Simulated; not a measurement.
This script for a relaxation driven by ASE of CaAlSiH, space group P3m1 with the program through its Python package holds a mistake.

The script, `run_ase_relax.py`:
```python
# -*- coding: utf-8 -*-
"""ASE drives the relaxation of CaAlSiH."""

import warnings

import dft as az
from ase import Atoms
from ase.calculators.calculator import Calculator, all_changes
from ase.optimize import BFGSLineSearch
import numpy as np

FUNCTIONAL = "pbesol"
KMESH = (6, 6, 4)


class DFT(Calculator):
    implemented_properties = ["energy", "free_energy", "forces"]

    def calculate(self, atoms=None, properties=("energy",), system_changes=all_changes):
        super().calculate(atoms, properties, system_changes)
        bare = self.atoms.copy()
        bare.set_constraint()
        bare.set_momenta(None)
        job = (
            az.Crystal.from_ase(bare).calculation()
            .functional(FUNCTIONAL)
            .basis(34 * az.Ry)
            .kpoints(*KMESH)  # sampling of the Brillouin zone
            .occupations(az.OccupationsMethod.FIXED)  # no smearing
            .forces()
        )
        report = job.report
        self.results["free_energy"] = report["lagrangian_ev"]
        self.results["energy"] = report.get("lagrangian_sigma0_ev", report["lagrangian_ev"])
        self.results["forces"] = np.array(report["forces_ev_ang"])

warnings.simplefilter("ignore")
atoms = Atoms(
    ["Ca", "Al", "Si", "H"],
    cell=[[4.14328, 0.0, 0.0], [-2.07164, 3.588186, 0.0], [0.0, 0.0, 4.698226]],
    scaled_positions=[
        [0.0, 0.0, 0.999921],
        [2 / 3, 1 / 3, 0.457112],
        [1 / 3, 2 / 3, 0.565892],
        [2 / 3, 1 / 3, 0.083775],
    ],
    pbc=True,
)
atoms.rattle(0.04, seed=47)
atoms.calc = DFT()
before = atoms.get_potential_energy(), atoms.get_volume()
optimiser = BFGSLineSearch(atoms, logfile=None)


def tell():
    fmax = np.linalg.norm(atoms.get_forces(), axis=1).max()
    print(f"step {optimiser.nsteps:2d}  E = {atoms.get_potential_energy():.5f} eV  fmax = {fmax:.4f}  V = {atoms.get_volume():.3f} A^3")


optimiser.attach(tell)
met = optimiser.run(fmax=0.02, steps=20)
print("threshold met:", bool(met), " energy gained:", round(before[0] - atoms.get_potential_energy(), 5), "eV")
print("cell lengths and angles:", np.round(atoms.cell.cellpar(), 3))
print(np.round(atoms.get_scaled_positions(), 4))
```

```console
$ python run_ase_relax.py
Traceback (most recent call last):
  File "run_ase_relax.py", line 51, in <module>
    before = atoms.get_potential_energy(), atoms.get_volume()
             ~~~~~~~~~~~~~~~~~~~~~~~~~~^^
  ...
  File "run_ase_relax.py", line 32, in calculate
    report = job.report
             ^^^^^^^^^^
AttributeError: 'Calculation' object has no attribute 'report'
```
(Library frames cut from the traceback.)

Find the fault and give the corrected script.

The fault: the calculation is never run. The correction:

```diff
--- before
+++ after
@@ -31,3 +31,3 @@
         )
-        report = job.report
+        report = job.run(threads=1, pin="off").report
         self.results["free_energy"] = report["lagrangian_ev"]
```

The mended script runs so:

`python run_ase_relax.py` gives:
```text
step  0  E = -2956.99778 eV  fmax = 1.0456  V = 69.848 A^3
step  1  E = -2957.05420 eV  fmax = 0.1699  V = 69.848 A^3
step  2  E = -2957.05957 eV  fmax = 0.1390  V = 69.848 A^3
step  3  E = -2957.06398 eV  fmax = 0.0601  V = 69.848 A^3
step  4  E = -2957.06438 eV  fmax = 0.0242  V = 69.848 A^3
step  5  E = -2957.06450 eV  fmax = 0.0167  V = 69.848 A^3
threshold met: True  energy gained: 0.06672 eV
cell lengths and angles: [  4.143   4.143   4.698  90.     90.    120.   ]
[[0.9955 0.9994 0.0081]
 [0.6621 0.333  0.4657]
 [0.3287 0.6662 0.5739]
 [0.6611 0.3311 0.0891]]
```

Reading the output:
- Total energies depend on the potentials; only differences at equal settings carry meaning. A total without «per atom» is that of the whole cell that was run.
- The structure comes from a database of computed cells and needn't be a stable or known phase.
- Finished in 53 s on 1 thread of Arm Neoverse V1, on a shared host, peak memory 0.51 GiB.
